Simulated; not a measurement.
**FeO (Wuestite): the effect of functional**

Crystal: FeO (Wuestite).

```
Fe O
1.0
     0.00000    2.11140    2.11140
     2.11140    0.00000    2.11140
     2.11140    2.11140    0.00000
Fe O
1 1
Direct
  0.00000 0.00000 0.00000
  0.50000 0.50000 0.50000
```

The cell isn't the ideal one: volume scaled by 0.94.

Alike in all runs:

```yaml
Program: an electronic-structure code
Task: single point
Potentials_or_basis: all-electron LAPW, scalar-relativistic
Cutoff: 365 eV (chosen from the basis error)
Basis_error_allowed: 0.001 eV/atom
k_mesh: 11 × 11 × 11
Occupations: fermi-dirac, width 0.05 eV
Spin: collinear spin, ferromagnetic start
Starting_moments: "[3.0, 0.0] μB"
```

Q: One run gave: pressure 6.3 GPa; moment 4.00 μB. Which functional did it use?
A. PBEsol
B. r2SCAN
C. LDA

A: B.

```csv
functional,pressure (GPa),moment (μB)
LDA,-4.9,3.96
PBEsol,3.5,4.00
r2SCAN,6.3,4.00
```

Caveats: a cell with one magnetic atom can't hold antiferromagnetic order, which such compounds often take.

Wall-clock times with 2 atoms in the input: LDA single point, 9.8 s; PBEsol single point, 11 s; r2SCAN single point, 24 s. They ran on 2 threads of Arm Neoverse V2. Each time covers all that its run computed. The hosts were shared, so the times are rough. The program was a development build.
